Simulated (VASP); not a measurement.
A run of VASP 6.6.1:

File run.py:

```python
from ase.calculators.vasp import Vasp
from ase.io import read
from ase.optimize import BFGS

atoms = read('POSCAR')
calc = Vasp(
    directory='calc',
    xc='r2scan',
    pp='PBE',
    setups='recommended',
    prec='Accurate',
    encut=520,
    ediff=1e-07,
    ismear=0,
    sigma=0.05,
    lreal=False,
    lasph=True,
    nelm=60,
    algo='Normal',
    isif=2,
    lwave=True,
    lcharg=False,
    lmixtau=True,
    kpts=[7, 7, 3],
    gamma=True,
)
atoms.calc = calc
opt = BFGS(atoms, trajectory='relax.traj')
converged = opt.run(fmax=0.01, steps=40)
print('converged:', converged)

print('energy (eV):', atoms.get_potential_energy())
print('free energy (eV):', atoms.get_potential_energy(force_consistent=True))
print('forces (eV/A):')
print(atoms.get_forces())
print('stress (eV/A^3, Voigt):', atoms.get_stress())
print('Fermi level (eV):', calc.get_fermi_level())
print('cell (A, degrees):', atoms.cell.cellpar())
print('volume (A^3):', atoms.get_volume())
print('scaled positions:')
print(atoms.get_scaled_positions())
```

POSCAR

```
Al2O3
1.0
    3.0174825440      0.0000000000      0.0000000000
   -1.5087412720      2.6132165386      0.0000000000
    0.0000000000      0.0000000000      7.5746360022
Al O
2 3
Direct
   -0.0076770000      0.0038200000      0.7254680000
    0.0011750000     -0.0199230000      0.2718690000
   -0.0398290000     -0.0328420000      0.4843590000
    0.6730460000      0.3512460000      0.8056670000
    0.3532450000      0.6769490000      0.1995260000
```

Potentials or basis: VASP PAW PBE potentials, release 64 (Al, O).

Launch:

```bash
$ python run.py
```

Hardware: 1 thread of Intel(R) Xeon(R) 6975P-C (Granite Rapids), with other jobs on the host.

Problem. Estimate the wall time of this run.

Solution. Wall time 29 min on 1 thread of Intel(R) Xeon(R) 6975P-C (Granite Rapids), with other jobs on the host, peak memory 0.2 GiB. Counts: scf iterations 9, k points 74, ion steps 18.
